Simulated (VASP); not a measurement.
The system is LaCuSb2.

```
CELL_PARAMETERS angstrom
4.39655 0.00000 0.00000
0.00000 4.39655 0.00000
0.00000 0.00000 10.37949
ATOMIC_POSITIONS crystal
La 0.00000 0.50000 0.75071
La 0.50000 0.00000 0.24929
Cu 0.50000 0.50000 0.50000
Cu 0.00000 0.00000 0.50000
Sb 0.50000 0.50000 0.00000
Sb 0.00000 0.00000 0.00000
Sb 0.00000 0.50000 0.35664
Sb 0.50000 0.00000 0.64336
```

The cell is a database's computed one.

* Program: VASP 6.6.1
* Task: relaxation of cell and atoms
* Functional: PBE
* Potentials or basis: VASP PAW PBE potentials, release 64 (La, Cu, Sb)
* Cutoff: 600 eV
* k mesh: 8 × 8 × 4
* Occupations: methfessel-paxton, width 0.1 eV
* Spin: no spin polarisation

At the start: pressure 0.7 GPa; volume 25.08 Å³/atom.

Problem. How do energy, volume and symmetry change on relaxing?

Solution. Over 10 steps the energy falls by 3.1 meV/atom and the volume is 25.21 Å³/atom (+0.5 %); space group P4/nmm (No. 129, to 0.05 Å).

The path:
| step | energy change (eV) | largest force (eV/Å) | pressure (GPa) | volume (Å³) |
| --- | --- | --- | --- | --- |
| 1 | 0.0000 | 0.3533 | 0.72 | 200.63 |
| 2 | -0.0134 | 0.1650 | -0.60 | 203.90 |
| 3 | -0.0136 | 0.1849 | -0.45 | 203.54 |
| 4 | -0.0220 | 0.1035 | -0.21 | 202.57 |
| 5 | -0.0238 | 0.0376 | 0.03 | 201.81 |
| 6 | -0.0238 | 0.0425 | 0.02 | 201.87 |
| 7 | -0.0242 | 0.0213 | 0.02 | 201.91 |
| 8 | -0.0244 | 0.0084 | -0.10 | 201.96 |
| 9 | -0.0244 | 0.0103 | 0.12 | 201.31 |
| 10 | -0.0245 | 0.0091 | -0.01 | 201.68 |

Final structure:
```
La Cu Sb
1.0
     4.39483    0.00000    0.00000
     0.00000    4.39483    0.00000
     0.00000    0.00000   10.44211
La Cu Sb
2 2 4
Direct
  0.00000 0.50000 0.74846
  0.50000 0.00000 0.25154
  0.50000 0.50000 0.50000
  0.00000 0.00000 0.50000
  0.50000 0.50000 0.00000
  0.00000 0.00000 0.00000
  0.00000 0.50000 0.35191
  0.50000 0.00000 0.64809
```

Timing: the PBE cell relaxation behind this (8 atoms in its input) took 22 min of wall time on 2 MPI ranks of Intel Xeon Platinum 8488C (Sapphire Rapids). Command: `mpirun -np 2 vasp_std > vasp.out`. The host was shared with other jobs.
